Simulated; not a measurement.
# MoW (Cmmm): equation of state

How stiff is MoW in PBE, and what volume does it want? The cell is scaled to several volumes.

Program: an electronic-structure code. These are calculated values, not measurements. Logs are shortened: lines on timing, memory, paths and dates and some standing lists are left out, and cuts for length are marked.

**1. The structure**

It takes space group Cmmm (No. 65, orthorhombic). Conventional cell: a = 3.159 Å, b = 4.469 Å, c = 4.487 Å, α = 90.00°, β = 90.00°, γ = 90.00°. W (site symmetry mmm) is surrounded by 4 W at 2.74 Å and 4 Mo at 2.74 Å. Mo (site symmetry mmm) has 4 Mo at 2.74 Å and 4 W at 2.74 Å as nearest neighbours.

The cell comes from a database or a generator and needn't be the stable form of this composition.

**2. Single point, PBE, 14.88 Å³/atom (volume scaled by 0.94)**

File input.yaml:

```yaml
crystal:
  lattice:
    - [1.5470433947, -2.1886886452, 0.0]
    - [1.5470433947, 2.1886886452, 0.0]
    - [0.0, 0.0, 4.395005197]
  atoms:
    - { symbol: W, position: [0.5, 0.5, 0.5] }
    - { symbol: Mo, position: [0.0, 0.0, 0.0] }
hamiltonian:
  xc: pbe
  pseudopotentials: { kind: paw }
kpoints:
  mp_grid: { grid: [10, 10, 6] }
scf:
  occupations: { method: fermi_dirac, width: 0.05 }
output:
  forces: true
  stress: true
  eigenvalues: true
  write_density: true
  write_potential: true
  elf: true
  volumetric_format: npy
```

Potentials or basis: built-in PAW.

The run is started by

```
$ dft run input.yaml --threads 2 --pin off --max-ram 5120MiB --backend cpu --events-out ev --progress --plain --runs-dir out
```

The log of the run:

```text
Warning: RAYON_NUM_THREADS=2 ignored (pool sized by the plan → 2); use --threads N
Engine: dft, aarch64-unknown-linux-gnu
Pseudopotentials: kind: paw
Pseudopotential: W, paw, valence charge 14, recommended cutoff 420 eV (normal), W.paw
Pseudopotential: Mo, paw, valence charge 14, recommended cutoff 420 eV (normal), Mo.paw
Functional definition: PBE
  parameter kappa = 0.804
  parameter beta = 0.06672455060314922
  exchange = pbe_x(kappa = kappa, mu = beta*pi^2/3)
  correlation = pbe_c(beta = beta)
Crystal: 2 atoms, lattice volume = 29.763 Å³
Basis set: ecut = 420 eV, 609 PW (Γ), exchange–correlation on 36×36×60 points (8 copies of the dense FFT grid, shifted against one another)
Bands: 18, of which v1, the nominal top of the filled ones, is band 14 counted from 1 (13 counted from 0)
Symmetry: 8 space group operations
Space group: Cmmm (ITA 65), of the structure as read, at distance tolerance 3.1e-5 Å
k-points: 124 of 600
Non-local potential: W, projectors of the file, l = 0: 3, l = 1: 2, l = 2: 2, l = 3: 1
Non-local potential: Mo, projectors of the file, l = 0: 3, l = 1: 2, l = 2: 2, l = 3: 1
PAW form: soft (Blöchl's): semilocal exchange-correlation on the pseudo side does not see the compensation charge
PAW one-centre angular grid: W, 590 points (default); XC on 64 Gauss nodes
PAW one-centre angular grid: Mo, 590 points (default); XC on 64 Gauss nodes
Initial density: superposition of atomic densities (neutral atoms: chi_scale 0, normalization atom), corrected by the library's trained network
Initial wavefunctions: pseudopotential atomic-orbital guess
Functional: x = pbe(κ = 0.804, μ = 0.2195149727645171), c = pbe(β = 0.06672455060314922)
SCF iter   1: F=—  HF=-15340.689818 eV  |F-HF|=—  |Δ(HF+E_count)|=         —  Δρ=3.87e-3  dr2=5.97e-3  ethr=1.77e-3  ⟨swp⟩=5.3  Hψ=10019  notcnv=0
preconditioner: auto → none  [metal: Δε(μ)=0.012 eV  Ē_g=5.524 eV  σ=0.050 eV  W_gap=0.06  n_scr=6 (ndim 8)  ℏωp=23.6 eV  f_vac=0.000  D(μ)=1.36/eV (n_scr^D=18)  sad-step TF]
SCF iter   2: F=—  HF=-15340.689910 eV  |F-HF|=—  |Δ(HF+E_count)|=   9.19e-5  Δρ=2.65e-3  dr2=4.28e-3  ethr=2.13e-5  ⟨swp⟩=1.5  Hψ=3512  notcnv=0
SCF iter   3: F=—  HF=-15340.689407 eV  |F-HF|=—  |Δ(HF+E_count)|=   5.02e-4  Δρ=3.66e-4  dr2=2.13e-5  ethr=1.53e-5  ⟨swp⟩=1.5  Hψ=2347  notcnv=0
SCF iter   4: F=—  HF=-15340.689395 eV  |F-HF|=—  |Δ(HF+E_count)|=   1.26e-5  Δρ=9.71e-5  dr2=3.26e-6  ethr=7.61e-8  ⟨swp⟩=2.0  Hψ=3793  notcnv=0
SCF iter   5: F=—  HF=-15340.689395 eV  |F-HF|=—  |Δ(HF+E_count)|=   9.94e-9  Δρ=2.87e-5  dr2=3.04e-7  ethr=1.16e-8  ⟨swp⟩=2.0  Hψ=2783  notcnv=0
SCF iter   6: F=-15340.689395 eV  HF=-15340.689395 eV  |F-HF|=5.46e-11  |Δ(HF+E_count)|=   2.19e-8  Δρ=3.79e-6  dr2=1.83e-9  ethr=3.57e-10  ⟨swp⟩=8.3  Hψ=12740  notcnv=0
SCF 1 converged in 6 iterations: F = -15340.689395 eV  dr2 = 1.83e-9
SCF converged after 6 iterations
Free energy (F): -15340.689395 eV
Harris-Foulkes:  -15340.689395 eV  (|F-HF|=5.46e-11)
Internal energy: -15340.678262 eV  (E = F + TS)
E sigma→0 (E₀):  -15340.683829 eV
Entropy (-TS):   -0.011132 eV (-5.566 meV/atom)
Fermi energy:    23.368965 eV
--- Per-component energies (eV) ---
  E_band       = -97.245707
  E_kinetic    = 896.983202
  E_local      = -1302.712396  (includes V_loc(G=0)·N_el)
  E_nonlocal   = 143.696402
  E_hartree    = 452.494529
  E_xc         = -452.622026
  E_vxc        = -470.751487  (∫ρ·V_xc dr)
  E_paw        = -11764.218615  (= ΣΔE_a)
  E_vpaw       = -269.450242  (= ΣTr[D̂ρ^β])
  E_aug_tail   = -0.000014  (compensation charges beyond the density's cutoff)
  E_ewald      = -3314.299343
  E_smearing   = -0.011132  (= −TS)
  E_closure    = 0.000000  (closes the sum)
  Σ components = -15340.689395   (vs F -15340.689395, Δ=0.00e0)
--- Forces (eV/Å), atoms counted from 1 ---
  atom   1  W      0.00000000     0.00000000     0.00000000
  atom   2  Mo     0.00000000     0.00000000     0.00000000
  max |Σ_I F_I| component: 6.51e-30 eV/Å
--- Stress (GPa, compression-positive) ---
       23.944092       0.000000       0.000000
        0.000000      23.200920       0.000000
        0.000000       0.000000      22.086755
  P = ⅓ Tr σ = 23.0773 GPa (230.773 kbar)
--- Band table (eV; the first three rows and the last of 124) ---
  k-point 0: bands = ["-50.6400", "-37.8404", "-15.1890", "-14.4789", "-14.2071", "-11.7641", "-11.3712", "-11.1561", "14.4350", "17.3248", "19.5496", "21.8653", "21.8703", "21.9425", "24.6448", "25.0454", "25.2061", "25.7117"]
  k-point 1: bands = ["-50.6399", "-37.8412", "-15.1479", "-14.4749", "-14.2071", "-11.8223", "-11.3779", "-11.1561", "14.7466", "17.4453", "19.6748", "21.6680", "21.8206", "22.2668", "23.6977", "24.9155", "25.1949", "25.6342"]
  k-point 2: bands = ["-50.6397", "-37.8428", "-15.0614", "-14.4671", "-14.2069", "-11.9428", "-11.3913", "-11.1560", "15.5213", "17.6757", "20.0332", "21.1705", "21.5981", "22.2407", "23.2036", "24.5351", "25.1789", "25.3315"]
  k-point 123: bands = ["-50.4827", "-37.5637", "-15.5606", "-15.0189", "-14.7680", "-12.5494", "-11.9668", "-11.7275", "18.1852", "18.5065", "19.5303", "19.5889", "22.3536", "22.7272", "23.4819", "23.6337", "27.9622", "29.5311"]
```

Wall time 2.5 s (2 threads of Arm Neoverse V1, shared host); peak memory 0.35 GiB.

What came out:

| Property | Result |
| --- | --- |
| Free energy | -15340.6894 eV |
| Pressure | 23.1 GPa |
| Band gap on the k mesh | none (metal or under the smearing width) |

**3. Single point, PBE, 15.20 Å³/atom (volume scaled by 0.96)**

File input.yaml:

```yaml
crystal:
  lattice:
    - [1.5579384254, -2.2041024533, 0.0]
    - [1.5579384254, 2.2041024533, 0.0]
    - [0.0, 0.0, 4.4259569576]
  atoms:
    - { symbol: W, position: [0.5, 0.5, 0.5] }
    - { symbol: Mo, position: [0.0, 0.0, 0.0] }
hamiltonian:
  xc: pbe
  pseudopotentials: { kind: paw }
kpoints:
  mp_grid: { grid: [10, 10, 6] }
scf:
  occupations: { method: fermi_dirac, width: 0.05 }
output:
  forces: true
  stress: true
  eigenvalues: true
```

Potentials or basis: built-in PAW.

The run is started by

```
$ dft run input.yaml --threads 2 --pin off --max-ram 5120MiB --backend cpu --events-out ev --progress --plain --runs-dir out
```

It took 1.8 s on 2 threads of Arm Neoverse V1, shared host; peak memory 0.35 GiB.

The run converged. Its results:

```yaml
Free_energy: -15340.7655 eV
Pressure: 15.6 GPa
Band_gap_on_the_k_mesh: none (metal or under the smearing width)
```

**4. Single point, PBE, 15.51 Å³/atom (volume scaled by 0.98)**

input.yaml, as its differences from that of step 3:

```diff
@@ -2,5 +2,5 @@
   lattice:
-    - [1.5579384254, -2.2041024533, 0.0]
-    - [1.5579384254, 2.2041024533, 0.0]
-    - [0.0, 0.0, 4.4259569576]
+    - [1.5686831679, -2.2193036402, 0.0]
+    - [1.5686831679, 2.2193036402, 0.0]
+    - [0.0, 0.0, 4.4564817633]
   atoms:
```

Potentials or basis: built-in PAW.

The run is started by

```
$ dft run input.yaml --threads 2 --pin off --max-ram 5120MiB --backend cpu --events-out ev --progress --plain --runs-dir out
```

The log of the run:

```text
Warning: RAYON_NUM_THREADS=2 ignored (pool sized by the plan → 2); use --threads N
Engine: dft, aarch64-unknown-linux-gnu
Pseudopotentials: kind: paw
Pseudopotential: W, paw, valence charge 14, recommended cutoff 420 eV (normal), W.paw
Pseudopotential: Mo, paw, valence charge 14, recommended cutoff 420 eV (normal), Mo.paw
Functional definition: PBE
  parameter kappa = 0.804
  parameter beta = 0.06672455060314922
  exchange = pbe_x(kappa = kappa, mu = beta*pi^2/3)
  correlation = pbe_c(beta = beta)
Crystal: 2 atoms, lattice volume = 31.029 Å³
Basis set: ecut = 420 eV, 633 PW (Γ), exchange–correlation on 40×40×60 points (8 copies of the dense FFT grid, shifted against one another)
Bands: 18, of which v1, the nominal top of the filled ones, is band 14 counted from 1 (13 counted from 0)
Symmetry: 8 space group operations
Space group: Cmmm (ITA 65), of the structure as read, at distance tolerance 3.1e-5 Å
k-points: 124 of 600
Non-local potential: W, projectors of the file, l = 0: 3, l = 1: 2, l = 2: 2, l = 3: 1
Non-local potential: Mo, projectors of the file, l = 0: 3, l = 1: 2, l = 2: 2, l = 3: 1
PAW form: soft (Blöchl's): semilocal exchange-correlation on the pseudo side does not see the compensation charge
PAW one-centre angular grid: W, 590 points (default); XC on 64 Gauss nodes
PAW one-centre angular grid: Mo, 590 points (default); XC on 64 Gauss nodes
Initial density: superposition of atomic densities (neutral atoms: chi_scale 0, normalization atom), corrected by the library's trained network
Initial wavefunctions: pseudopotential atomic-orbital guess
Functional: x = pbe(κ = 0.804, μ = 0.2195149727645171), c = pbe(β = 0.06672455060314922)
SCF iter   1: F=—  HF=-15340.813859 eV  |F-HF|=—  |Δ(HF+E_count)|=         —  Δρ=3.89e-3  dr2=9.00e-3  ethr=1.77e-3  ⟨swp⟩=5.3  Hψ=9877  notcnv=0
preconditioner: auto → none  [metal: Δε(μ)=0.007 eV  Ē_g=5.275 eV  σ=0.050 eV  W_gap=0.04  n_scr=6 (ndim 8)  ℏωp=23.1 eV  f_vac=0.000  D(μ)=1.35/eV (n_scr^D=6)  sad-step TF]
SCF iter   2: F=—  HF=-15340.814094 eV  |F-HF|=—  |Δ(HF+E_count)|=   2.34e-4  Δρ=2.87e-3  dr2=6.73e-3  ethr=3.21e-5  ⟨swp⟩=1.6  Hψ=3490  notcnv=0
SCF iter   3: F=—  HF=-15340.813325 eV  |F-HF|=—  |Δ(HF+E_count)|=   7.69e-4  Δρ=4.72e-4  dr2=3.46e-5  ethr=2.40e-5  ⟨swp⟩=1.5  Hψ=2330  notcnv=0
SCF iter   4: F=—  HF=-15340.813326 eV  |F-HF|=—  |Δ(HF+E_count)|=   1.13e-6  Δρ=1.24e-4  dr2=4.59e-6  ethr=1.24e-7  ⟨swp⟩=2.0  Hψ=3818  notcnv=0
SCF iter   5: F=—  HF=-15340.813326 eV  |F-HF|=—  |Δ(HF+E_count)|=   2.20e-7  Δρ=3.55e-5  dr2=4.42e-7  ethr=1.64e-8  ⟨swp⟩=2.5  Hψ=2881  notcnv=0
SCF iter   6: F=-15340.813326 eV  HF=-15340.813326 eV  |F-HF|=7.29e-10  |Δ(HF+E_count)|=   1.49e-8  Δρ=5.09e-6  dr2=4.26e-9  ethr=3.57e-10  ⟨swp⟩=4.9  Hψ=7495  notcnv=0
SCF 1 converged in 6 iterations: F = -15340.813326 eV  dr2 = 4.26e-9
SCF converged after 6 iterations
Free energy (F): -15340.813326 eV
Harris-Foulkes:  -15340.813326 eV  (|F-HF|=7.29e-10)
Internal energy: -15340.802103 eV  (E = F + TS)
E sigma→0 (E₀):  -15340.807714 eV
Entropy (-TS):   -0.011223 eV (-5.612 meV/atom)
Fermi energy:    22.278178 eV
--- Per-component energies (eV) ---
  E_band       = -126.334875
  E_kinetic    = 892.666625
  E_local      = -1361.663729  (includes V_loc(G=0)·N_el)
  E_nonlocal   = 143.098406
  E_hartree    = 468.657486
  E_xc         = -451.213038
  E_vxc        = -468.861857  (∫ρ·V_xc dr)
  E_paw        = -11763.768806  (= ΣΔE_a)
  E_vpaw       = -268.888404  (= ΣTr[D̂ρ^β])
  E_aug_tail   = -0.000017  (compensation charges beyond the density's cutoff)
  E_ewald      = -3268.579029
  E_smearing   = -0.011223  (= −TS)
  E_closure    = -0.000000  (closes the sum)
  Σ components = -15340.813326   (vs F -15340.813326, Δ=0.00e0)
--- Forces (eV/Å), atoms counted from 1 ---
  atom   1  W      0.00000000    -0.00000000     0.00000000
  atom   2  Mo    -0.00000000     0.00000000     0.00000000
  max |Σ_I F_I| component: 1.18e-29 eV/Å
--- Stress (GPa, compression-positive) ---
        9.702142       0.000000       0.000000
        0.000000       8.809634      -0.000000
        0.000000      -0.000000       7.757561
  P = ⅓ Tr σ = 8.7564 GPa (87.564 kbar)
--- Band table (eV; the first three rows and the last of 124) ---
  k-point 0: bands = ["-51.7756", "-38.9375", "-16.2427", "-15.6403", "-15.4012", "-12.8830", "-12.5236", "-12.3333", "13.5489", "16.5021", "18.6802", "20.8683", "20.8733", "20.9424", "23.3965", "23.8775", "24.0412", "24.5229"]
  k-point 1: bands = ["-51.7755", "-38.9381", "-16.2108", "-15.6372", "-15.4011", "-12.9286", "-12.5288", "-12.3332", "13.8461", "16.6030", "18.7993", "20.6834", "20.8267", "21.2488", "22.4988", "23.7634", "24.0312", "24.4408"]
  k-point 2: bands = ["-51.7753", "-38.9393", "-16.1444", "-15.6312", "-15.4010", "-13.0221", "-12.5392", "-12.3331", "14.5934", "16.7665", "19.1398", "20.2157", "20.6124", "21.1339", "22.1336", "23.4097", "24.0164", "24.1619"]
  k-point 123: bands = ["-51.6441", "-38.7024", "-16.5876", "-16.1168", "-15.8960", "-13.5597", "-13.0467", "-12.8303", "17.3735", "17.6800", "18.6351", "18.6968", "21.3269", "21.6905", "22.3956", "22.5406", "26.6058", "28.1026"]
```

Run time: 1.8 s. Hardware: 2 threads of Arm Neoverse V1, shared host; peak memory 0.35 GiB.

What came out:

| Item | Value |
| --- | --- |
| Free energy | -15340.8133 eV |
| Pressure | 8.8 GPa |
| Band gap on the k mesh | none (metal or under the smearing width) |

**5. Single point, PBE, 15.83 Å³/atom**

input.yaml, as its differences from that of step 4:

```diff
@@ -2,5 +2,5 @@
   lattice:
-    - [1.5686831679, -2.2193036402, 0.0]
-    - [1.5686831679, 2.2193036402, 0.0]
-    - [0.0, 0.0, 4.4564817633]
+    - [1.5792827, -2.23429939, 0.0]
+    - [1.5792827, 2.23429939, 0.0]
+    - [0.0, 0.0, 4.48659404]
   atoms:
```

The run is started by

```
$ dft run input.yaml --threads 2 --pin off --max-ram 5120MiB --backend cpu --events-out ev --progress --plain --runs-dir out
```

Run time: 1.9 s. Hardware: 2 threads of Arm Neoverse V1, shared host; peak memory 0.35 GiB.

It converged, with:

```
Free energy            : -15340.8356 eV
Pressure               : 2.6 GPa
Band gap on the k mesh : none (metal or under the smearing width)
```

**6. Single point, PBE, 16.15 Å³/atom (volume scaled by 1.02)**

input.yaml, as its differences from that of step 5:

```diff
@@ -2,5 +2,5 @@
   lattice:
-    - [1.5792827, -2.23429939, 0.0]
-    - [1.5792827, 2.23429939, 0.0]
-    - [0.0, 0.0, 4.48659404]
+    - [1.5897418306, -2.2490965059, 0.0]
+    - [1.5897418306, 2.2490965059, 0.0]
+    - [0.0, 0.0, 4.5163074492]
   atoms:
```

Potentials or basis: built-in PAW.

The run is started by

```
$ dft run input.yaml --threads 2 --pin off --max-ram 5120MiB --backend cpu --events-out ev --progress --plain --runs-dir out
```

It took 1.9 s on 2 threads of Arm Neoverse V1, shared host; peak memory 0.35 GiB.

It converged, with:

* Free energy: -15340.8348 eV
* Pressure: -2.9 GPa
* Band gap on the k mesh: none (metal or under the smearing width)

**7. Single point, PBE, 16.46 Å³/atom (volume scaled by 1.04)**

input.yaml, as its differences from that of step 6:

```diff
@@ -2,5 +2,5 @@
   lattice:
-    - [1.5897418306, -2.2490965059, 0.0]
-    - [1.5897418306, 2.2490965059, 0.0]
-    - [0.0, 0.0, 4.5163074492]
+    - [1.6000651188, -2.2637014379, 0.0]
+    - [1.6000651188, 2.2637014379, 0.0]
+    - [0.0, 0.0, 4.5456349427]
   atoms:
```

The run is started by

```
$ dft run input.yaml --threads 2 --pin off --max-ram 5120MiB --backend cpu --events-out ev --progress --plain --runs-dir out
```

Run time: 2 s. Hardware: 2 threads of Arm Neoverse V1, shared host; peak memory 0.35 GiB.

Results (log left out):

- Free energy: -15340.8132 eV
- Pressure: -7.9 GPa
- Band gap on the k mesh: none (metal or under the smearing width)

**8. Single point, PBE, 16.78 Å³/atom (volume scaled by 1.06)**

input.yaml, as its differences from that of step 7:

```diff
@@ -2,5 +2,5 @@
   lattice:
-    - [1.6000651188, -2.2637014379, 0.0]
-    - [1.6000651188, 2.2637014379, 0.0]
-    - [0.0, 0.0, 4.5456349427]
+    - [1.6102568911, -2.2781203072, 0.0]
+    - [1.6102568911, 2.2781203072, 0.0]
+    - [0.0, 0.0, 4.5745888122]
   atoms:
@@ -19 +19,5 @@
   eigenvalues: true
+  write_density: true
+  write_potential: true
+  elf: true
+  volumetric_format: npy
```

The run is started by

```
$ dft run input.yaml --threads 2 --pin off --max-ram 5120MiB --backend cpu --events-out ev --progress --plain --runs-dir out
```

Run time: 2.8 s. Hardware: 2 threads of Arm Neoverse V1, shared host; peak memory 0.36 GiB.

It converged, with:

| Property | Result |
| --- | --- |
| Free energy | -15340.7728 eV |
| Pressure | -12.4 GPa |
| Band gap on the k mesh | none (metal or under the smearing width) |

**9. Equation of state, PBE**

Potentials or basis: built-in PAW.

This step only gathers the single runs of the series.

Results:

| Property | Result |
| --- | --- |
| Equilibrium volume | 15.98 Å³/atom |
| Bulk modulus at fixed shape and positions | 280 GPa |
| Pressure derivative of the bulk modulus | 4.2 |

Energy against volume, from the lowest point:
```
volume (Å³/atom)  energy (meV/atom)
          14.881              73.10
          15.198              35.05
          15.515              11.13
          15.831               0.00
          16.148               0.40
          16.465              11.21
          16.781              31.39
```

Caveat: the cell was scaled at fixed shape and fractional positions, which overstates the stiffness of a crystal with free parameters, most of all of layers and chains.
